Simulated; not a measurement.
## A sublattice moved along a line in Al3Cu

Method: DFT PBEsol, scalar-relativistic, plane waves, PAW. The runs took a 420 eV cutoff, a Γ-centred 12×12×12 mesh and Gaussian smearing (0.15 eV). No spin polarisation. Energies are free energies at this smearing, counted from the undisturbed cell; pressure is positive in compression.

Reference structure (relaxed at this level; it needn't be the usual structure):

```xyz
4
Lattice="3.8924 0.0000 0.0000 0.0000 3.8924 0.0000 0.0000 0.0000 3.8924" Properties=species:S:1:pos:R:3 pbc="T T T"
Al    0.0000    1.9462    1.9462
Al    1.9462    0.0000    1.9462
Al    1.9462    1.9462    0.0000
Cu    0.0000    0.0000    0.0000
```

Every Al atom is moved by x along the Cartesian unit vector (0.707, 0.707, 0.000); the cell and all other atoms stay fixed. The cell is metallic on the mesh throughout.

```csv
x (Å),ΔE (meV/cell)
-0.3000,96.9
-0.1500,21.7
0.0000,0.0
0.0375,1.3
0.0750,5.3
0.1125,12.0
0.1875,34.6
0.2250,51.2
0.2625,71.7
```

Q: Predict the force along x on the moved atoms (eV/Å) at each point.

A:
| x (Å) | force along x on the moved atoms (eV/Å) |
| --- | --- |
| -0.3000 | 0.74 |
| -0.1500 | 0.30 |
| 0.0000 | 0.00 |
| 0.0375 | -0.07 |
| 0.0750 | -0.14 |
| 0.1125 | -0.22 |
| 0.1875 | -0.39 |
| 0.2250 | -0.49 |
| 0.2625 | -0.61 |

Cost: 9 runs of about 1.3 core-minutes in all, on AMD EPYC 9R45 (Zen 5) (shared hosts).